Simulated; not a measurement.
Method: DFT PBE, scalar-relativistic, plane waves, PAW. Settings: cutoff 420 eV, Γ-centred meshes spaced at most about 0.3 Å⁻¹, and about 0.25 Å⁻¹ or finer for metals (2π included), Gaussian smearing. No spin polarisation.

Temperature and zero-point effects are left out.

Two forms of SrPd2 were relaxed alike.

A.

```xyz
3
Lattice="4.4581 0.0000 0.0000 -2.2290 3.8608 0.0000 0.0000 0.0000 4.2223" Properties=species:S:1:pos:R:3 pbc="T T T"
Sr    0.0000    0.0000    2.1112
Pd    0.0000    2.5739    0.0000
Pd    2.2290    1.2869    0.0000
```

B.

```xyz
3
Lattice="-1.8281 1.8281 4.9890 1.8281 -1.8281 4.9890 1.8281 1.8281 -4.9890" Properties=species:S:1:pos:R:3 pbc="T T T"
Sr    0.0000    0.0000    0.0000
Pd    0.0000    0.0000    3.0245
Pd    0.0000    0.0000    6.9535
```

Question: Which form is favoured at zero pressure, and by what margin per atom?

Answer: A is lower, by 161 meV/atom. A has the AlB2 type, space group P6/mmm (No. 191), 24.2 Å³/atom and no gap on its mesh; B has the MoSi2 (C11b) type, space group I4/mmm (No. 139), 22.2 Å³/atom and no gap. Counting all near atoms (those within 1.25 times the shortest distance at each site; a plus sign parts nearer from farther groups), A has Sr 12, Pd 3 and B has Sr 10+4, Pd 9. The lower one is the more open, so pressure narrows the difference. In A, Sr has 12 Pd at 3.33 Å and 8 Sr at 4.22–4.46 Å; Pd is surrounded by 3 Pd at 2.57 Å and 6 Sr at 3.33 Å. In B, Sr is surrounded by 2 Pd at 3.02 Å, 8 Pd at 3.25 Å and 4 Sr at 3.66 Å; Pd is surrounded by 4 Pd at 2.79 Å, 1 Sr at 3.02 Å and 4 Sr at 3.25 Å. Both come from invented guesses. The lowest form computed isn't among them: it has the cubic Laves (C15) type, space group Fd-3m (No. 227), 20.8 Å³/atom, is reached from a cell as deposited in COD and lies 144 meV/atom below the best shown.

Cells relaxed within their symmetry can be saddle points. Some candidate types were left out of the draw beforehand, so a known form may be missing.
